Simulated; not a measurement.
**Sb2Au: the effect of target pressure**

Sb2Au:

```
Au Sb
1.0
     0.00000    3.32800    3.32800
     3.32800    0.00000    3.32800
     3.32800    3.32800    0.00000
Au Sb
1 2
Direct
  0.00000 0.00000 0.00000
  0.75000 0.75000 0.75000
  0.25000 0.25000 0.25000
```

Alike in all runs:

| Property | Result |
| --- | --- |
| Program | unnamed code |
| Task | relaxation of cell and atoms |
| Functional | r2SCAN |
| Potentials or basis | built-in PAW |
| Cutoff | 500 eV (not typed: the program's choice for these potentials) |
| k mesh | 7 × 7 × 7 |
| Occupations | fermi-dirac, width 0.05 eV |
| Spin | no spin polarisation |

Each run relaxes the cell or the atoms first.

```csv
target pressure,relaxed volume (Å³/atom)
0 GPa,26.67
2 GPa,26.03
5 GPa,25.22
10 GPa,24.13
20 GPa,22.52
30 GPa,?
```

Q: What does the run with target pressure 30 GPa give?

A: Relaxed volume 21.33 Å³/atom.

Worked out: In Murnaghan's law V^(-B') rises as a straight line in P. The other rows fit best with B' = 4.5, V0 = 26.67 Å³/atom and B0 = 79 GPa, which gives 21.37 Å³/atom at 30 GPa, against the run's 21.33.

Caveats: the plane-wave basis is chosen anew once the cell has moved, so the energies of steps on either side of that aren't comparable; the PAW data sets come from PBE, with cores solved anew for the run's functional, which leaves a small shift of forces and pressure.

Run times: 6 timed runs behind this (r2SCAN cell relaxation; inputs of 3 atoms) took 18 to 24 s of wall time each (median 19 s), on 2 threads of Arm Neoverse V1. Launch command: `dft run input.yaml --threads 2 --pin off --max-ram 5632MiB --backend cpu --events-out ev --progress --plain --runs-dir out`. The hosts were shared, so the times are rough. The program was a development build.
